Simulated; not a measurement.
**Si: O on a Si site**

Aim: make an O on a Si site in a supercell of 16 atoms of Si, relax it, in the charges 0, -1, and find its formation energy, moment and surroundings.

The COD entry's cell or inner coordinates are ideal or old and differ from later refinements, so a difference from it is no clean test against experiment.

Computed with an electronic-structure code (DFT PBE, scalar-relativistic, plane waves, PAW, unless a step's input says otherwise).

1 further run of the same task is left out (set aside as unsound or not needed).

### 1 The structure to begin with

The structure is cubic, space group Fd-3m (No. 227). Conventional cell: a = 5.470 Å, b = 5.470 Å, c = 5.470 Å, α = 90.00°, β = 90.00°, γ = 90.00°. Si (site symmetry -43m) has 4 Si at 2.37 Å as nearest neighbours.

Structure file:

```
Si
1.0
     0.00000    2.73484    2.73484
     2.73484    0.00000    2.73484
     2.73484    2.73484    0.00000
Si
2
Cartesian
  4.1023 4.1023 4.1023
  2.7348 2.7348 2.7348
```

This cell was relaxed beforehand with the same method: volume 20.45 Å³/atom, gap on the mesh 0.62 eV.

The host's static dielectric tensor, from an earlier linear-response run, has a mean of 12.98.

The perfect supercell (rows 0 -2 2; 0 0 2; -2 0 2 in vectors of this cell) was computed beforehand with the same settings: E(σ→0) = -10171.4836 eV for 16 atoms, gap 0.73 eV on its own mesh.

### 2 Making the defect

The atom at (0.125, 0.125, 0.125) of the supercell is replaced. A small random displacement (spread 0.05 Å) lets the symmetry of the site break. Its neighbours are 4 Si at 2.37 Å.

### 3 Charge state 0

Input file input.yaml:

```yaml
crystal:
  lattice:
    - [0.0, 5.46967665, -5.46967665]
    - [5.46967665, 5.46967665, 0.0]
    - [5.46967665, 0.0, -5.46967665]
  atoms:
    - { symbol: O, position: [0.1174012094, 0.1364989963, 0.1131824662] }
    - { symbol: Si, position: [0.125, 0.625, 0.125] }
    - { symbol: Si, position: [0.625, 0.125, 0.125] }
    - { symbol: Si, position: [0.625, 0.625, 0.125] }
    - { symbol: Si, position: [0.125, 0.125, 0.625] }
    - { symbol: Si, position: [0.125, 0.625, 0.625] }
    - { symbol: Si, position: [0.625, 0.125, 0.625] }
    - { symbol: Si, position: [0.625, 0.625, 0.625] }
    - { symbol: Si, position: [0.2458366167, 0.7480863817, 0.2456011576] }
    - { symbol: Si, position: [0.2491975294, 0.2452411325, 0.2543293317] }
    - { symbol: Si, position: [0.75, 0.75, 0.25] }
    - { symbol: Si, position: [0.7488813594, 0.2536716763, 0.2427233955] }
    - { symbol: Si, position: [0.25, 0.75, 0.75] }
    - { symbol: Si, position: [0.2384530532, 0.2512572477, 0.7474649841] }
    - { symbol: Si, position: [0.75, 0.75, 0.75] }
    - { symbol: Si, position: [0.75, 0.25, 0.75] }
  host:
    lattice:
      - [0.0, 2.734838325, 2.734838325]
      - [2.734838325, 0.0, 2.734838325]
      - [2.734838325, 2.734838325, 0.0]
    atoms:
      - { symbol: Si, position: [0.75, 0.75, 0.75] }
      - { symbol: Si, position: [0.5, 0.5, 0.5] }
basis:
  ecutwfc: 420
  xc_grid: 2
kpoints:
  mp_grid: { grid: [2, 2, 2], shift: [0.0, 0.0, 0.0] }
hamiltonian:
  xc: pbe
scf:
  occupations: { method: gaussian, width: 0.01 }
output:
  forces: true
  stress: false
  eigenvalues: true
  charged_corrections:
    defect_position: [0.125, 0.125, 0.125]
    epsilon: [[12.9813, 0.0, 0.0], [0.0, 12.9813, 0.0], [0.0, 0.0, 12.9813]]
  write_density: true
  write_potential: true
  elf: true
  volumetric_format: npy
relax:
  adjacent_minimum: "off"
  f_tol: 0.025
  max_steps: 45
```

Launch:

```
$ dft run input.yaml --threads 2 --pin off --max-ram 5120MiB --backend cpu --events-out ev --progress --plain --runs-dir out
```

The program printed, shortened:

```text
Warning: RAYON_NUM_THREADS=2 ignored (pool sized by the plan → 2); use --threads N
[...]
Pseudopotentials: kind: paw
Pseudopotential: O, paw, valence charge 6, recommended cutoff 420 eV (normal), O.paw
Pseudopotential: Si, paw, valence charge 4, recommended cutoff 420 eV (normal), Si.paw
Functional definition: PBE
[...]
Crystal: 16 atoms, lattice volume = 327.277 Å³
Basis set: ecut = 420 eV, 6375 PW (Γ), exchange–correlation on 108×108×108 points (8 copies of the dense FFT grid, shifted against one another)
Bands: 49, of which v1, the nominal top of the filled ones, is band 33 counted from 1 (32 counted from 0)
Symmetry: 1 space group operations
Space group: P1 (ITA 1), of the structure as read, at distance tolerance 6.9e-5 Å
k-points: 8
[...]
SCF iter   1: F=—  HF=-10100.418123 eV  |F-HF|=—  |Δ(HF+E_count)|=         —  Δρ=3.34e-3  dr2=7.18e-2  ethr=1.77e-3  ⟨swp⟩=7.9  Hψ=2026  notcnv=0  defer=29
[...]
relax step   1: F+E_penalty+E_count = -10100.40756463 eV  Δ(F+E_penalty+E_count) = +0.000e0 eV  max|allowed force component| = 1.398e0 eV/Å  Δτ_max = 0.0000 Å  (6 SCF iters, dr2 threshold 1.56e-5 eV, accepted)
[...]
relax step   6: F+E_penalty+E_count = -10101.82387849 eV  Δ(F+E_penalty+E_count) = -4.095e-1 eV  max|allowed force component| = 4.490e-1 eV/Å  Δτ_max = 0.2000 Å  (6 SCF iters, dr2 threshold 1.00e-4 eV, accepted)
[...]
relax step   7: F+E_penalty+E_count = -10102.04085785 eV  Δ(F+E_penalty+E_count) = -2.170e-1 eV  max|allowed force component| = 3.742e-1 eV/Å  Δτ_max = 0.2000 Å  (5 SCF iters, dr2 threshold 4.18e-5 eV, accepted)
[...]
SCF iter   4: F=—  HF=-10102.247173 eV  |F-HF|=—  |Δ(HF+E_count)|=   8.21e-5  Δρ=1.38e-4  dr2=8.83e-5  ethr=1.16e-6  ⟨swp⟩=2.1  Hψ=555  notcnv=0  defer=64
```

### 4 More of the same log: O on a Si site (a), charge +0, atoms relaxed at the host's cell

The log, continued, shortened:

```text
SCF iter   5: F=-10102.247180 eV  HF=-10102.247187 eV  |F-HF|=7.08e-6  |Δ(HF+E_count)|=   1.39e-5  Δρ=6.74e-5  dr2=1.47e-5  ethr=4.40e-8  ⟨swp⟩=22.0  Hψ=4402  notcnv=0
[...]
relax step   8: F+E_penalty+E_count = -10102.24717990 eV  Δ(F+E_penalty+E_count) = -2.063e-1 eV  max|allowed force component| = 2.954e-1 eV/Å  Δτ_max = 0.1949 Å  (5 SCF iters, dr2 threshold 2.90e-5 eV, accepted)
[...]
relax step  12: F+E_penalty+E_count = -10102.35704821 eV  Δ(F+E_penalty+E_count) = -8.644e-3 eV  max|allowed force component| = 4.899e-2 eV/Å  Δτ_max = 0.0424 Å  (7 SCF iters, accepted)
[...]
relax step  13: F+E_penalty+E_count = -10102.35765905 eV  Δ(F+E_penalty+E_count) = -6.108e-4 eV  max|allowed force component| = 4.293e-3 eV/Å  Δτ_max = 0.0121 Å  (6 SCF iters, accepted)
SCF converged after 6 iterations
Free energy (F): -10102.357659 eV
[...]
E sigma→0 (E₀):  -10102.357659 eV
[...]
    - { symbol: Si, position: [0.11240507668800337, 0.6173292417749929, 0.6399929034335037] }
    - { symbol: Si, position: [0.6099056196196653, 0.13918892086494283, 0.6100763476135103] }
    - { symbol: Si, position: [0.6204633965523372, 0.6285728569161396, 0.6207073333237274] }
    - { symbol: Si, position: [0.29248170539993684, 0.6162071151636457, 0.2927594297162461] }
    - { symbol: Si, position: [0.29246813284003553, 0.29665038214205636, 0.2927384444769336] }
    - { symbol: Si, position: [0.7403807181717496, 0.755582446554295, 0.24670372743551583] }
    - { symbol: Si, position: [0.8015859904493723, 0.24489695490007501, 0.20700077025123265] }
    - { symbol: Si, position: [0.2464689052663263, 0.7555433340607967, 0.7406907073030411] }
    - { symbol: Si, position: [0.20683570217608338, 0.2449592524929607, 0.8016224788812252] }
    - { symbol: Si, position: [0.7395209987050608, 0.7647993080142205, 0.7397752866944436] }
    - { symbol: Si, position: [0.7395565935005244, 0.25420470274234697, 0.7398053406178069] }
```

Wall time 67 s (2 threads of Arm Neoverse V1, shared host); peak memory 0.62 GiB.

The steps of the relaxation:

```csv
step,energy from step 1 (eV/cell),largest force component (eV/Å)
1,0.0000,1.3980
2,-0.2481,0.4207
3,-0.3490,0.7191
4,-0.6590,0.8901
5,-1.0068,0.9865
6,-1.4163,0.4490
7,-1.6333,0.3742
8,-1.8396,0.2954
9,-1.9017,0.4883
10,-1.9408,0.1942
11x,-1.9296,0.3161
12,-1.9495,0.0490
13,-1.9501,0.0043
```

Step 1 is the start. 1 step was tried and not accepted (marked x).

The largest move, 0.84 Å, is shared by several atoms, Si10 among them.

The maps below use the cell's axes, with the origin moved to put the defect at the centre.

Density in a lattice plane of the grid's cell (edges 7.74 and 7.74 Å, at 0.488 of the third edge), which holds O.

Ten even steps from ' ' (0.02 e/Å³) to '@' (7.16 e/Å³):
```
                                                
                                                
                                                
                                                
                                                
                                                
                                                
                  ....::..                      
                  ..--**##--                    
                    ..**@@%%::                  
                      ::++**--..                
                        ..::....                
                                                
                                                
                                                
                                                
                                                
                                                
                                                
                                                
```
Columns run along the first of these edges and rows up along the second, over one cell in 24 and 20 even steps from the bottom left corner. Atoms in the plane (fractional): O at (0.50, 0.50).

ELF in the same plane.

Ten even steps from ' ' (0.01) to '@' (0.96):
```
########**++--::..::==++**##@@@@@@##==......++##
##%%@@@@@@##==..      ::++##@@@@@@@@##==::....==
::**%%@@@@@@%%==..      ::++%%@@@@@@##**==::....
..::++%%@@@@@@##--        ::**%%%%%%**++++++--..
::::==**##%%%%##==..        ::++##**++**##%%**==
++++**##**==------::::..      ::++****%%@@@@@@##
****%%@@@@##--..--++++++++::    ..==**%%@@@@@@@@
**==##@@@@@@**::==##%%%%%%##==    ..==**%%@@@@%%
==::--##@@@@%%++==##%%****%%%%==      --++##%%##
++--::==##%%%%++::++##**--**%%##--      ..--++**
########****++--..::++####**%%##==..      ..--++
##@@@@@@@@##==::    ..==##%%%%##==::        ..==
++%%@@@@@@%%++::      ..--++**++==----::..    ::
==**%%%%@@%%**==::....--====--::..==**##++::..::
++****++====******++==**%%%%##==::==%%@@%%**----
##%%@@##--::==%%@@%%##**%%@@@@@@**++%%@@@@%%##++
**%%@@@@%%==++%%@@@@%%****@@@@@@@@####@@@@@@%%**
--**@@@@@@%%**%%@@@@@@**::==%%@@%%**++**%%@@@@**
----++%%@@%%##**%%@@@@##--::--**##++::::++%%%%**
==----++####++====**####++==++****++::....++####
```
Columns run along the first of these edges and rows up along the second, over one cell in 24 and 20 even steps from the bottom left corner. Atoms in the plane (fractional): O at (0.50, 0.50).

Both are smooth fields of the valence electrons: close to the nuclei they are not physical.

Maxima of ELF outside the ion cores: 0.97 on the Si–Si line, 1.1 Å from Si; 0.94 between the atoms, 1.2 Å from Si; 0.86 beside O, off the lines to its neighbours, 0.6 Å from O.

### 5 Charge state -1

The start is the relaxed geometry of the nearest charge, nudged a little.

Input file input.yaml:

```yaml
crystal:
  lattice:
    - [0.0, 5.46967665, -5.46967665]
    - [5.46967665, 5.46967665, 0.0]
    - [5.46967665, 0.0, -5.46967665]
  atoms:
    - { symbol: O, position: [0.0663379116, 0.1840683617, 0.065127935], spin: 0.2 }
    - { symbol: Si, position: [0.111998855, 0.6369050816, 0.1123194594] }
    - { symbol: Si, position: [0.6398760745, 0.1285251213, 0.1126886262] }
    - { symbol: Si, position: [0.6397712502, 0.6172678561, 0.1126651304] }
    - { symbol: Si, position: [0.1124332003, 0.128504197, 0.6400821543] }
    - { symbol: Si, position: [0.1124050767, 0.6173292418, 0.6399929034] }
    - { symbol: Si, position: [0.6099056196, 0.1391889209, 0.6100763476] }
    - { symbol: Si, position: [0.6204633966, 0.6285728569, 0.6207073333] }
    - { symbol: Si, position: [0.2912326904, 0.6156330297, 0.291439777], spin: 0.2 }
    - { symbol: Si, position: [0.2922273917, 0.2952227219, 0.294037244], spin: 0.2 }
    - { symbol: Si, position: [0.7403807182, 0.7555824466, 0.2467037274] }
    - { symbol: Si, position: [0.8012503983, 0.2459984578, 0.2048177889], spin: 0.2 }
    - { symbol: Si, position: [0.2464689053, 0.7555433341, 0.7406907073] }
    - { symbol: Si, position: [0.2033716181, 0.2453364268, 0.8008619741], spin: 0.2 }
    - { symbol: Si, position: [0.7395209987, 0.764799308, 0.7397752867] }
    - { symbol: Si, position: [0.7395565935, 0.2542047027, 0.7398053406] }
  host:
    lattice:
      - [0.0, 2.734838325, 2.734838325]
      - [2.734838325, 0.0, 2.734838325]
      - [2.734838325, 2.734838325, 0.0]
    atoms:
      - { symbol: Si, position: [0.75, 0.75, 0.75] }
      - { symbol: Si, position: [0.5, 0.5, 0.5] }
total_charge: -1
basis:
  ecutwfc: 420
  xc_grid: 2
kpoints:
  mp_grid: { grid: [2, 2, 2], shift: [0.0, 0.0, 0.0] }
hamiltonian:
  xc: pbe
scf:
  occupations: { method: gaussian, width: 0.01 }
output:
  forces: true
  stress: false
  eigenvalues: true
  populations: true
  charged_corrections:
    defect_position: [0.125, 0.125, 0.125]
    epsilon: [[12.9813, 0.0, 0.0], [0.0, 12.9813, 0.0], [0.0, 0.0, 12.9813]]
  write_density: true
  write_potential: true
  elf: true
  volumetric_format: npy
magnetization:
  spin_polarized: true
relax:
  adjacent_minimum: "off"
  f_tol: 0.025
  max_steps: 45
```

Launch:

```
$ dft run input.yaml --threads 2 --pin off --max-ram 5120MiB --backend cpu --events-out ev --progress --plain --runs-dir out
```

The program printed, shortened:

```text
Warning: RAYON_NUM_THREADS=2 ignored (pool sized by the plan → 2); use --threads N
[...]
Pseudopotentials: kind: paw
Pseudopotential: O, paw, valence charge 6, recommended cutoff 420 eV (normal), O.paw
Pseudopotential: Si, paw, valence charge 4, recommended cutoff 420 eV (normal), Si.paw
Functional definition: PBE
[...]
Crystal: 16 atoms, lattice volume = 327.277 Å³
Basis set: ecut = 420 eV, 6375 PW (Γ), exchange–correlation on 108×108×108 points (8 copies of the dense FFT grid, shifted against one another)
Bands: 50, of which v1, the nominal top of the filled ones, is band 34 counted from 1 (33 counted from 0)
Symmetry: 1 space group operations
Space group: P1 (ITA 1), of the structure as read, at distance tolerance 6.9e-5 Å
Magnetic group: BNS 1.1 (UNI 1), of the structure as read, at distance tolerance 6.9e-5 Å
k-points: 8
[...]
Starting moments: Σ|m| = 1 μB on 5 of 16 sites
[...]
WARN: the starting moments were not kept: the SCF closed with an absolute magnetisation of 7.4e-5 μB, where they sum to 1 μB in size (5 sites). That is at most 0.1 of that sum. Measured as dr2_m measures the in/out step, that magnetisation stands 1.2e-10 eV from none, at or under the [...]
relax step   1: F+E_penalty+E_count = -10096.12939535 eV  Δ(F+E_penalty+E_count) = +0.000e0 eV  max|allowed force component| = 4.776e-1 eV/Å  Δτ_max = 0.0000 Å  (13 SCF iters, dr2 threshold 1.56e-5 eV, accepted)
[...]
relax step   2: F+E_penalty+E_count = -10096.18602591 eV  Δ(F+E_penalty+E_count) = -5.663e-2 eV  max|allowed force component| = 2.122e-1 eV/Å  Δτ_max = 0.0856 Å  (6 SCF iters, dr2 threshold 1.43e-5 eV, accepted)
[...]
relax step   3: F+E_penalty+E_count = -10096.19005714 eV  Δ(F+E_penalty+E_count) = -4.031e-3 eV  max|allowed force component| = 1.760e-1 eV/Å  Δτ_max = 0.0162 Å  (5 SCF iters, dr2 threshold 2.81e-6 eV, accepted)
[...]
spin=Collinear: Resta preconditioning applied to the charge; magnetization (m = ρ↑ − ρ↓) channel mixes plain (no charge-response kernel on spin).
[...]
SCF iter   3: F=—  HF=-10096.195077 eV  |F-HF|=—  |Δ(HF+E_count)|=   5.24e-4  Δρ=1.91e-4 (↑1.91e-4 ↓1.66e-4)  dr2=2.48e-4  dr2_m=8.78e-6  M=0.000 μB ∫|m|=0.001 μB  β_m=0.52  ethr=4.64e-6  ⟨swp⟩=2.2  Hψ=1322  notcnv=0  defer=138
```

(Part 1 of 2 ends here.)
